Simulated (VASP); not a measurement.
**LiTiTe2: equation of state with PBE**

Crystal: LiTiTe2.

```
CELL_PARAMETERS angstrom
4.00215 0.00000 0.00000
-2.00107 3.46596 0.00000
0.00000 0.00000 6.87855
ATOMIC_POSITIONS crystal
Te 0.66667 0.33333 0.76136
Te 0.33333 0.66667 0.23864
Ti 0.00000 0.00000 0.00000
Li 0.00000 0.00000 0.50000
```

The cell comes from a database or a generator and needn't be the stable form of this composition.

```
Program                : VASP 6.6.1
Task                   : equation of state
Functional             : PBE
Potentials or basis    : VASP PAW PBE potentials, release 64 (Te, Ti_sv, Li_sv)
Cutoff                 : 520 eV
k mesh                 : 8 × 8 × 4
Occupations            : fermi-dirac, width 0.05 eV
Spin                   : no spin polarisation
Further INCAR settings : ALGO = Normal; EDIFF = 1e-07; NBANDS = 22
```

```json
{
 "Equilibrium volume": "23.48 Å³/atom",
 "Bulk modulus at fixed shape and positions": "55 GPa",
 "Pressure derivative of the bulk modulus": "4.3"
}
```

Energy against volume, from the lowest point:
```csv
volume (Å³/atom),energy (meV/atom)
22.422,8.89
22.899,2.53
23.376,0.00
23.854,0.89
24.331,4.88
24.808,11.63
25.285,20.88
```

All runs of the series together: 5.6 min on 1 thread of AMD EPYC 9R45 (Zen 5), with other jobs on the host.

Caveat: the cutoff is under 1.25 times the usual one of these potentials, so pressure, stress and relaxed cells hold a basis-set (Pulay) error; the cell was scaled at fixed shape and fractional positions, which overstates the stiffness of a crystal with free parameters, most of all of layers and chains. Spin-orbit coupling is left out, which matters for the levels of Te.
